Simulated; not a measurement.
Input and command of a calculation (plane waves; scalar-relativistic PAW potentials unless the input names others):

```yaml
crystal:
  lattice:
    - [3.6211572086, 0.0, 0.0]
    - [0.0, 3.6211572086, 0.0]
    - [0.0, 0.0, 6.9242147549]
  atoms:
    - { symbol: Xx, position: [0.0, 0.0, 0.75] }
    - { symbol: "Y", position: [0.0, 0.0, 0.25] }
    - { symbol: Co, position: [0.5, 0.5, 0.0], spin: 0.32 }
    - { symbol: Co, position: [0.5, 0.5, 0.5], spin: 0.32 }
    - { symbol: C, position: [0.5, 0.0, 0.5] }
    - { symbol: C, position: [0.0, 0.5, 0.0] }
basis:
  ecutwfc: 420
kpoints:
  mp_grid: { grid: [10, 10, 6] }
hamiltonian:
  xc: pbe
scf:
  occupations: { method: gaussian, width: 0.1 }
  max_iter: 60
output:
  forces: true
  eigenvalues: true
  stress: true
magnetization:
  spin_polarized: true
```

```bash
dft run input.yaml --threads 2 --pin off --max-ram 5120MiB --backend cpu --events-out ev --progress --plain --runs-dir out
```

Question: What is wrong with this input?

Answer: The program refuses it, because of an unknown element (crystal.atoms[0].symbol: "Y" → "Xx"). With the sound run's settings it is accepted.

Abridged log:
```
Error: YAML parse error: error: line 7 column 17: `Xx` is not an element symbol (H … Og, case-exact)
 --> <input>:7:17
  |
5 |     - [0.0, 0.0, 6.9242147549]
6 |   atoms:
7 |     - { symbol: Xx, position: [0.0, 0.0, 0.75] }
  |                 ^ `Xx` is not an element symbol (H … Og, case-exact)
8 |     - { symbol: "Y", position: [0.0, 0.0, 0.25] }
9 |     - { symbol: Co, position: [0.5, 0.5, 0.0], spin: 0.32 }
  |
```